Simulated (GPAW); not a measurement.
# ZrSe2 (P-3m1) in GPAW: further runs, part 2 of 2

GPAW 26.7.0.

### Step 3. Band structure, RPBE

The input, run.py:

```python
from ase import Atoms
from ase.dft.bandgap import bandgap
from ase.io import write
from ase.units import GPa
from gpaw import GPAW, PW

atoms = Atoms(['Zr', 'Se', 'Se'],
              cell=[[3.798, 0.0, 0.0],
                    [-1.899, 3.2891644836, 0.0],
                    [0.0, 0.0, 6.192]],
              scaled_positions=[[0.0, 0.0, 0.0],
                                [0.6666666667, 0.3333333333, 0.75],
                                [0.3333333333, 0.6666666667, 0.25]],
              pbc=True)

calc = GPAW(mode=PW(600),
            xc='RPBE',
            kpts={'size': (8, 8, 5), 'gamma': True},
            occupations={'name': 'fermi-dirac', 'width': 0.05},
            nbands=24,
            convergence={'density': 1e-05, 'energy': 1e-05},
            maxiter=150,
            txt='gpaw.txt')
atoms.calc = calc
energy = atoms.get_potential_energy()
forces = atoms.get_forces()
stress = atoms.get_stress()
calc.write('gs.gpw')
write('result.traj', atoms)
print(f'Energy: {energy:.6f} eV')
print('Forces (eV/A):')
print(forces.round(4))
print('Stress (GPa):', (stress / GPa).round(3))
print('Fermi level:', round(calc.get_fermi_level(), 4), 'eV')
print(f'Gap: {bandgap(calc)[0]:.4f} eV, direct: {bandgap(calc, direct=True)[0]:.4f} eV')

path = atoms.cell.bandpath('GMKGALHA,LM,KH', npoints=80, eps=1e-4)
bs_calc = calc.fixed_density(kpts=path, symmetry='off', nbands=39,
                             convergence={'bands': 'CBM+6.0', 'eigenstates': 1e-6}, txt='bands.txt')
bs = bs_calc.band_structure()
bs.write('bs.json')
print(f'Gap on the path: {bandgap(bs_calc)[0]:.4f} eV')
```

Potentials or basis: the program's PAW data sets (release 1.2.1) made for this functional, pw.

Started as:

```sh
$ OMP_NUM_THREADS=1 python run.py
```

gpaw.txt:

```text
__  _  _
 | _ |_)|_||  |
 |__||  | ||/\| - 26.7.0

Input parameters:
  mode=PW(ecut=600.0),
  convergence={'density': 1e-05, 'energy': 1e-05},
  kpts=MonkhorstPack(size=(8, 8, 5), gamma=True),
  maxiter=150,
  nbands=24,
  occupations=Occupations(name='fermi-dirac', width=0.05),
  xc=XC(name='RPBE')

Diagonalizing LCAO Hamiltonian
Converting LCAO to pw mode

            Se

        Se

       Zr

Atoms  # Å, Bohr magnetons
|   | symbol |         x |        y |        z |    initial magnetic moments |
|---|--------|-----------|----------|----------|-----------------------------|
| 0 |     Zr |  0.000000 | 0.000000 | 0.000000 | ( 0.0000,  0.0000,  0.0000) |
| 1 |     Se |  1.899000 | 1.096388 | 4.644000 | ( 0.0000,  0.0000,  0.0000) |
| 2 |     Se | -0.000000 | 2.192776 | 1.548000 | ( 0.0000,  0.0000,  0.0000) |

Unit cell  # Å
| periodic |         x |        y |        z |  lengths |     angles |
|----------|-----------|----------|----------|----------|------------|
|      yes |  3.798000 | 0.000000 | 0.000000 | 3.798000 |  90.000000 |
|      yes | -1.899000 | 3.289164 | 0.000000 | 3.798000 |  90.000000 |
|      yes |  0.000000 | 0.000000 | 6.192000 | 6.192000 | 120.000000 |

Number of symmetries: 12
Symmetry operations  # r_c * U_cc + t_c -> r_c
|    | kind |            matrix            |
|----|------|------------------------------|
|  0 |  σ   |  1, 1, 0,  0,-1, 0,  0, 0, 1 |
|  1 |  S6  |  1, 1, 0, -1, 0, 0,  0, 0,-1 |
|  2 |  E   |  1, 0, 0,  0, 1, 0,  0, 0, 1 |
|  3 |  C2  |  1, 0, 0, -1,-1, 0,  0, 0,-1 |
|  4 |  C2  |  0, 1, 0,  1, 0, 0,  0, 0,-1 |
|  5 |  C3  |  0, 1, 0, -1,-1, 0,  0, 0, 1 |
|  6 |  S6  |  0,-1, 0,  1, 1, 0,  0, 0,-1 |
|  7 |  σ   |  0,-1, 0, -1, 0, 0,  0, 0, 1 |
|  8 |  σ   | -1, 0, 0,  1, 1, 0,  0, 0, 1 |
|  9 |  i   | -1, 0, 0,  0,-1, 0,  0, 0,-1 |
| 10 |  C3  | -1,-1, 0,  1, 0, 0,  0, 0, 1 |
| 11 |  C2  | -1,-1, 0,  0, 1, 0,  0, 0,-1 |

BZ-sampling:
  Number of BZ points: 320
  Number of IBZ points: 40

  Monkhorst-Pack size: [8, 8, 5]
  Monkhorst-Pack shift: [0.0625, 0.0625, 0.0]

K-points  # in reciprocal-cell coordinates
|     |                                coordinates |     weight |
|-----|--------------------------------------------|------------|
|   0 | (  0.00000000,   0.00000000,   0.00000000) | 0.00312500 |
|   1 | (  0.00000000,   0.00000000,   0.20000000) | 0.00625000 |
|   2 | (  0.00000000,   0.00000000,   0.40000000) | 0.00625000 |
|   3 | (  0.12500000,   0.00000000,  -0.40000000) | 0.01875000 |
|   4 | (  0.12500000,   0.00000000,  -0.20000000) | 0.01875000 |
|   5 | (  0.12500000,   0.00000000,   0.00000000) | 0.01875000 |
|   6 | (  0.12500000,   0.00000000,   0.20000000) | 0.01875000 |
|   7 | (  0.12500000,   0.00000000,   0.40000000) | 0.01875000 |
|   8 | (  0.25000000,  -0.12500000,   0.00000000) | 0.01875000 |
[... 74 lines left out ...]

    Using partial waves for Se as LCAO basis

Reference energy: -230120.585904  # eV

eigensolver:
  PPCG
  Converge bands: occupied
  niter=2

density mixing:
  MSR1-Mixer
  Pratt-step length: 0.05
  Maximum mixing coefficient: 0.75
  Old densities: 10
  SVD Regularization: 0.005
  Good broyden scale: 1.0
  Trust region scale: 1.0
  Backstep threshold: 4.0
  History deletion threshold: 6.0
  Fourier metric: weight=20.0, sigma=0.015

occupation numbers:
  Fermi-Dirac:
    width: 0.0500  # eV

poisson solver:
  ecut: 4800.0  # eV

xc functional:
  name: RPBE with 2 nearest neighbor stencil

convergence criteria:
- Maximum integral of absolute [dens]ity change: 1e-05 electrons / valence electron
- Maximum [total energy] change in last 3 cyles: 1e-05 eV / valence electron
- Maximum integral of absolute [eigenst]ate change: 4e-08 eV^2 / valence electron
maximum number of iterations: 150

SCF iterations
|iter     | |      energy | eigst |  dens |
|---------|-|-------------|-------|-------|
|iter:   1| |  -17.768594 | +0.09 |       |
|iter:   2| |  -17.671685 | -1.88 | -1.09 |
|iter:   3| |  -17.383685 | -1.48 | -1.14 |
|iter:   4| |  -17.392683 | -2.29 | -1.61 |
|iter:   5| |  -17.389480 | -2.99 | -1.89 |
|iter:   6| |  -17.388431 | -3.35 | -2.08 |
|iter:   7| |  -17.388464 | -5.18 | -3.18 |
|iter:   8| |  -17.388471c| -6.16 | -3.59 |
|iter:   9| |  -17.388472c| -7.22 | -4.37 |
|iter:  10| |  -17.388472c| -8.14c| -5.22c|

Converged in 10 steps
Energy contributions relative to reference atoms: (reference = -230120.585904)

Energy contributions:
  Kinetic:          26.614281
  Coulomb:         -28.439935
  Zero:              0.253123
  External:          0.000000
  Xc:              -15.815809
  Entropy:          -0.000264
  Spinorbit:         0.000000
  ----------------------------
  Free energy:     -17.388604
  Extrapolated:    -17.388472

dipole moment: (-6.926983, -11.997886, -22.586560)  # |e|*Ang

Fermi level: 5.922
Eigenvalues  # (at kpt = [0.000, 0.000, 0.000])
| band index |      eig [eV] | occ [0-2] |
|------------|---------------|-----------|
|          0 |       -43.799 |     2.000 |
|        ... |               |           |
|          4 |        -7.450 |     2.000 |
|          5 |        -6.198 |     2.000 |
|          6 |         1.084 |     2.000 |
|          7 |         2.993 |     2.000 |
|          8 |         2.993 |     2.000 |
|          9 |         5.653 |     1.991 |
[... 8 lines left out ...]
|         18 |        10.865 |     0.000 |
|         19 |        14.729 |     0.000 |
|        ... |               |           |
|         23 |        18.729 |     0.000 |

Gap: 0.455 eV
Transition (v -> c):
  (s=0, k=0, n=11, [0.00, 0.00, 0.00]) -> (s=0, k=39, n=12, [0.50, 0.50, 0.40])
Direct/indirect transitions are different
Direct gap: 1.088 eV
Transition at: (s=0, k=0, n=11, [0.00, 0.00, 0.00])

Forces  # eV/Ang
|        x |       y |        z |
|----------|---------|----------|
|  0.00000 | 0.00000 |  0.00000 |  # Zr   0
|  0.00000 | 0.00000 | -0.34087 |  # Se   1
| -0.00000 | 0.00000 |  0.34087 |  # Se   2

Stress tensor  # eV/Ang^3
|         x |         y |         z |
|-----------|-----------|-----------|
| -0.019838 |  0.000000 |  0.000000 |
|  0.000000 | -0.019838 | -0.000000 |
|  0.000000 | -0.000000 | -0.031212 |

# Writing to gs.gpw (mode='')
```

What came out:

- Free energy: -17.3886 eV
- Pressure: 3.8 GPa
- Largest force: 0.341 eV/Å
- Band gap on the k mesh: 0.45 eV, indirect (least direct gap 1.09 eV)
- Band gap along the path: 0.42 eV, indirect (least direct gap 1.09 eV)

Forces in eV/Å, atoms in the order of the input:
```
Zr   0.000  0.000  0.000
Se   0.000  0.000 -0.341
Se   0.000  0.000  0.341
```

Stress tensor (GPa, compression positive):
```
3.18 0.00 0.00
0.00 3.18 0.00
0.00 0.00 5.00
```

Levels at the corners of the path, in eV from the valence-band top:
```csv
point,band 8,band 9,band 10,band 11,band 12,band 13,band 14,band 15,band 16,band 17
Γ,-2.72,-2.72,-0.06,-0.06,0.00,1.08,1.08,1.63,4.34,4.34
M,-2.92,-2.65,-2.50,-2.11,-1.36,0.61,2.54,2.89,4.91,5.06
K,-3.52,-3.52,-2.30,-2.30,-1.74,1.73,2.63,2.63,4.12,4.12
Γ,-2.72,-2.72,-0.06,-0.06,0.00,1.08,1.08,1.63,4.34,4.34
A,-2.68,-2.68,-2.00,-0.22,-0.22,1.06,1.06,2.01,4.73,4.73
L,-3.56,-2.67,-2.51,-1.06,-0.98,0.42,2.54,2.87,4.50,5.13
H,-3.69,-3.33,-2.33,-2.00,-2.00,1.79,2.25,2.25,4.88,4.88
A,-2.68,-2.68,-2.00,-0.22,-0.22,1.06,1.06,2.01,4.73,4.73
L,-3.56,-2.67,-2.51,-1.06,-0.98,0.42,2.54,2.87,4.50,5.13
M,-2.92,-2.65,-2.50,-2.11,-1.36,0.61,2.54,2.89,4.91,5.06
K,-3.52,-3.52,-2.30,-2.30,-1.74,1.73,2.63,2.63,4.12,4.12
H,-3.69,-3.33,-2.33,-2.00,-2.00,1.79,2.25,2.25,4.88,4.88
```

Caveat: this functional lacks dispersion, which binds the layers, so the pressure and a relaxed spacing across them are unreliable.

### Step 4. Band structure, revPBE

run.py: that of step 3 with these lines changed.

```diff
@@ -1,4 +1,3 @@
-from ase import Atoms
 from ase.dft.bandgap import bandgap
-from ase.io import write
+from ase.io import read, write
 from ase.units import GPa
@@ -6,13 +5,6 @@
 
-atoms = Atoms(['Zr', 'Se', 'Se'],
-              cell=[[3.798, 0.0, 0.0],
-                    [-1.899, 3.2891644836, 0.0],
-                    [0.0, 0.0, 6.192]],
-              scaled_positions=[[0.0, 0.0, 0.0],
-                                [0.6666666667, 0.3333333333, 0.75],
-                                [0.3333333333, 0.6666666667, 0.25]],
-              pbc=True)
+atoms = read('POSCAR')
 
 calc = GPAW(mode=PW(600),
-            xc='RPBE',
+            xc='revPBE',
             kpts={'size': (8, 8, 5), 'gamma': True},
```

The input, POSCAR:

```
ZrSe2
1.0
    3.7980000000      0.0000000000      0.0000000000
   -1.8990000000      3.2891644836      0.0000000000
    0.0000000000      0.0000000000      6.1920000000
Zr Se
1 2
Direct
    0.0000000000      0.0000000000      0.0000000000
    0.6666666667      0.3333333333      0.7500000000
    0.3333333333      0.6666666667      0.2500000000
```

Started as:

```sh
$ OMP_NUM_THREADS=1 python run.py
```

The run converged. Its results:

```
Free energy             : -17.5293 eV
Pressure                : 3.2 GPa
Largest force           : 0.317 eV/Å
Band gap on the k mesh  : 0.44 eV, indirect (least direct gap 1.08 eV)
Band gap along the path : 0.40 eV, indirect (least direct gap 1.08 eV)
```

Forces in eV/Å, atoms in the order of the input:
```
Zr   0.000  0.000  0.000
Se   0.000  0.000 -0.317
Se   0.000  0.000  0.317
```

Stress tensor (GPa, compression positive):
```
2.62 0.00 0.00
0.00 2.62 0.00
0.00 0.00 4.43
```

Levels at the corners of the path, in eV from the valence-band top:
```tsv
point	band 8	band 9	band 10	band 11	band 12	band 13	band 14	band 15	band 16	band 17
Γ	-2.72	-2.72	-0.06	-0.06	-0.01	1.07	1.07	1.61	4.34	4.34
M	-2.93	-2.65	-2.50	-2.12	-1.36	0.60	2.54	2.88	4.90	5.06
K	-3.53	-3.53	-2.30	-2.30	-1.74	1.72	2.62	2.62	4.11	4.11
Γ	-2.72	-2.72	-0.06	-0.06	-0.01	1.07	1.07	1.61	4.34	4.34
A	-2.68	-2.68	-2.01	-0.22	-0.22	1.05	1.05	2.00	4.73	4.73
L	-3.57	-2.67	-2.51	-1.06	-0.98	0.40	2.53	2.86	4.50	5.10
H	-3.70	-3.34	-2.34	-2.00	-2.00	1.78	2.24	2.24	4.88	4.88
A	-2.68	-2.68	-2.01	-0.22	-0.22	1.05	1.05	2.00	4.73	4.73
L	-3.57	-2.67	-2.51	-1.06	-0.98	0.40	2.53	2.86	4.50	5.10
M	-2.93	-2.65	-2.50	-2.12	-1.36	0.60	2.54	2.88	4.90	5.06
K	-3.53	-3.53	-2.30	-2.30	-1.74	1.72	2.62	2.62	4.11	4.11
H	-3.70	-3.34	-2.34	-2.00	-2.00	1.78	2.24	2.24	4.88	4.88
```

Caveat: this functional lacks dispersion, which binds the layers, so the pressure and a relaxed spacing across them are unreliable.

### Step 5. Overview

```csv
level,potentials or basis,spin,k mesh,band points,spin axis theta (degrees),spin axis phi (degrees),soc after scf,gap on the mesh (eV),pressure (GPa),largest force (eV/Å)
PBEsol,"PAW data sets generated in the run's folder for this functional, pw","SOC, no magnetisation",6 × 6 × 4,60,90,0,second variation,0.17,-1.3,0.06
RPBE,"the program's PAW data sets (release 1.2.1) made for this functional, pw",off,8 × 8 × 5,80,-,-,-,0.45,3.8,0.34
revPBE,"the program's PAW data sets (release 1.2.1) made for this functional, pw",off,8 × 8 × 5,80,-,-,-,0.44,3.2,0.32
```

Alike in all rows: task band structure; cell as given; cutoff (eV) 600; smearing fermi-dirac 0.05 eV.

Caveats: this functional lacks dispersion, which binds the layers, so the pressure and a relaxed spacing across them are unreliable; spin-orbit coupling was added after a scalar SCF, so levels and gaps hold it while energy, forces, pressure and moments don't (some runs); this program's spin-orbit splittings come out too wide for heavy elements (some runs).

Total energies depend on the potentials used, so only differences within one code and one set of settings carry meaning.

### Step 6. Comparison with measurements

Step 2. Measured gap of ZrSe2: 1.2 eV (indirect; quoted in “Stress-Tuned Optical Transitions in Layered 1T-MX2 (M= Hf, Zr, Sn; X= S, Se) Crystals”, 2022, arxiv:2210.12074). This calculation gives 0.17 eV (-1.03 eV). So large a miss can be the level of theory's own, or it may mean another phase, state or a wrong row. The value is that of PBEsol, without temperature or zero-point motion. Semilocal functionals fall short of measured gaps as a rule.

Step 3. A measured gap of ZrSe2 is 1.2 eV (indirect; quoted in “Stress-Tuned Optical Transitions in Layered 1T-MX2 (M= Hf, Zr, Sn; X= S, Se) Crystals”, 2022, arxiv:2210.12074); the calculated 0.42 eV misses it by -0.78 eV. Spin-orbit coupling on Se, Zr is left out. The value is that of RPBE, without temperature or zero-point motion. Semilocal functionals fall short of measured gaps as a rule.

Step 4. Against the measured gap of ZrSe2, 1.2 eV (indirect; quoted in “Stress-Tuned Optical Transitions in Layered 1T-MX2 (M= Hf, Zr, Sn; X= S, Se) Crystals”, 2022, arxiv:2210.12074), the calculated 0.40 eV is off by -0.80 eV. Spin-orbit coupling on Se, Zr is left out. The value is that of revPBE, without temperature or zero-point motion. Semilocal functionals fall short of measured gaps as a rule.
